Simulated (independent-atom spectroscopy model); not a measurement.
# Photoelectron survey of CuAgS

Material: CuAgS, density 6.256 g/cm³ (from a cell in the Crystallography Open Database). Simulated survey. Each area is atoms × Dirac-Hartree-Slater cross section × dipole angular factor (unpolarised light) × TPP-2M mean free path, with flat transmission and tabulated elemental binding energies, so there are no chemical shifts. The TPP-2M gap parameter is set to 0, which shortens the paths if the solid is an insulator. Listed are full shells bound by more than 14 eV, with kinetic energy above 150 eV and area above 1 % of the strongest (a doublet is listed only if both partners pass the cuts on binding and kinetic energy, and then whole if its stronger partner passes 1 %); Auger lines and the 2s levels of N, O and F are left out, and shallow levels are bands in real solids.

Input settings:

```yaml
task: "xps"
elements: ["Cu", "Ag", "S"]
counts: [1, 1, 1]
density: 6.256   # g/cm^3
photon_energy: 1486.7   # eV
source_analyser_angle: 54.7   # deg
valence_electrons: 28
tpp_gap_parameter: 0.0   # eV
```

Conditions: photon energy 1486.7 eV, 54.7° between source and analyser.

Peaks as binding energy (eV) (assignment, relative intensity): 58.3 (Ag 4p3/2, 15.6), 63.7 (Ag 4p1/2, 8.0), 75.1 (Cu 3p3/2, 18.6), 77.3 (Cu 3p1/2, 9.6), 97.0 (Ag 4s, 7.2), 122.5 (Cu 3s, 10.7), 162.5 (S 2p3/2, 11.9), 163.6 (S 2p1/2, 6.1), 230.9 (S 2s, 15.0), 368.3 (Ag 3d5/2, 100.0), 374.0 (Ag 3d3/2, 68.8), 573.0 (Ag 3p3/2, 66.8), 603.8 (Ag 3p1/2, 32.5), 719.0 (Ag 3s, 21.7), 932.7 (Cu 2p3/2, 94.8), 952.3 (Cu 2p1/2, 47.7), 1096.7 (Cu 2s, 25.2).

Task: How do the shares of the listed intensity compare with the atomic fractions?

Result: Ag: 57.2 % of the intensity, 33.3 % of the atoms; Cu: 36.9 % of the intensity, 33.3 % of the atoms; S: 5.9 % of the intensity, 33.3 % of the atoms. Subshell cross sections and mean free paths differ from peak to peak.
